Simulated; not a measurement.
**FeBiO3: pressure against volume**

FeBiO3, Pm-3m, a = 3.959 Å. The structure is a COD entry; whether it is the stable form wasn't checked. The program: PBE+U, PAW, 420 eV, Γ-centred 9×9×9 mesh on 5 atoms, Gaussian smearing 0.10 eV; U_eff Fe 5.30 eV; collinear spin, largest moment 4.0 μB. Shape and atoms are relaxed at each volume; pressure is positive in compression.

```tsv
V (Å³/atom)	P (GPa)
10.921	?
11.294	18.62
11.666	11.40
12.038	5.25
12.411	0.00
12.783	-4.49
13.155	-8.31
13.652	-12.50
```

Problem. Take V0 = 12.411 Å³/atom, fit the third-order Birch–Murnaghan form to the other rows, and predict the missing pressure.

Solution. With the Eulerian strain f = ½[(V0/V)^(2/3) − 1] and y = P/[3f(1 + 2f)^(5/2)], the form is the line y = B0 + 1.5 B0 (B0′ − 4) f. Rows (f, y): 0.03245, 163.4; 0.02107, 162.7; 0.01028, 161.8; -0.00975, 161.3; -0.01903, 160.4; -0.03078, 158.7. Means f = 0.0007067, y = 161.38; Σ(Δf)² = 0.003004, ΣΔfΔy = 0.1996; the slope is their ratio. y = 161.3 + 66.43 f GPa, so B0 = 161.3 GPa and B0′ = 4 + 2 × (66.43)/(3 × 161.3) = 4.27. At V = 10.921, f = 0.04450, y = 164.26 and P = 27.14 GPa. The run gave 27.08 GPa, so the fit is 0.06 GPa too high, a small miss on the scale of the series.

The state reached may not be the lowest one. The cell holds one magnetic atom, so it can only be ferromagnetic; an antiferromagnetic order may lie lower. Spin–orbit coupling is left out, which can shift energies with elements as heavy as these.

Symmetry holds off the tilts and polar distortions that many cubic perovskites undergo.

The pressure climbs faster on compression than it falls on expansion, the usual signature of short-range repulsion stiffening as ion cores and filled shells are pushed together. In the ideal cubic perovskite every Fe–O and Bi–O distance scales with the cell edge, so volume can be lost only by shortening bonds. The bulk modulus of 161.3 GPa therefore measures the stiffness of the bonded framework itself. The familiar polar rhombohedral form of bismuth ferrite can also fold its octahedra and shift Bi, whose 6s lone pair favours an off-centre site, and is probably softer for that reason.

With B0′ at 4.27, close to the value at which the third-order term vanishes, the curvature is ordinary. The held-out point lies beyond the fitted compressions yet is missed by only 0.06 GPa, which suggests that the run stays on one electronic branch, with no abrupt collapse of the Fe moment. That smoothness doesn't exclude a high-spin to low-spin transition, known in ferric oxides, at stronger compression.

Wall-clock times with 5 atoms in the input, where recorded: PBE+U fixed-volume relaxation (7 runs), 61 to 96 s each; PBE+U cell relaxation, 2.9 min. They ran on one thread of Intel Xeon Platinum 8259CL (Skylake/Cascade Lake). Launch command: `dft run input.yaml --threads 1 --pin off --max-ram 2560MiB --backend cpu --events-out ev --progress --plain --runs-dir out`. The times give a sense of scale, and aren't a controlled comparison. The hosts were shared, and the program was a development build.
